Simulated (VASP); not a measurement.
YbB6:

```xyz
7
Lattice="4.1444 0.0000 0.0000 0.0000 4.1444 0.0000 0.0000 0.0000 4.1444" Properties=species:S:1:pos:R:3 pbc="T T T"
Yb    0.0000    0.0000    0.0000
B     2.0722    2.0722    3.2865
B     2.0722    2.0722    0.8579
B     2.0722    3.2865    2.0722
B     3.2865    2.0722    2.0722
B     2.0722    0.8579    2.0722
B     0.8579    2.0722    2.0722
```

Base run:

```yaml
Program: VASP 6.6.1
Functional: SCAN
Potentials_or_basis: VASP PAW PBE potentials, release 64 (Yb, B)
Cutoff: 520 eV
k_mesh: 5 × 5 × 5
Occupations: fermi-dirac, width 0.05 eV
Spin: collinear spin, ferromagnetic start
Starting_moments: "[1.0, 0.0, 0.0, 0.0, 0.0, 0.0, 0.0] μB"
```

Its results: pressure -3.1 GPa; net moment -0.08 μB per cell; largest force 1.597 eV/Å.

The run is repeated on the same cell with these changes: functional from SCAN to TPSS. What comes out?

Pressure -1.2 GPa; net moment 0.00 μB per cell; largest force 1.734 eV/Å.

Caveats: the PAW data sets were made with another functional, which shifts forces and pressure a little.

Wall-clock times with 7 atoms in the input: TPSS band structure, 15 min; SCAN band structure, 15 min. They ran on one MPI rank of AMD EPYC 9R45 (Zen 5). Launch command: `mpirun -np 1 vasp_std > vasp.out`. This isn't a like-for-like benchmark. The hosts were shared with other jobs, which can slow a run.
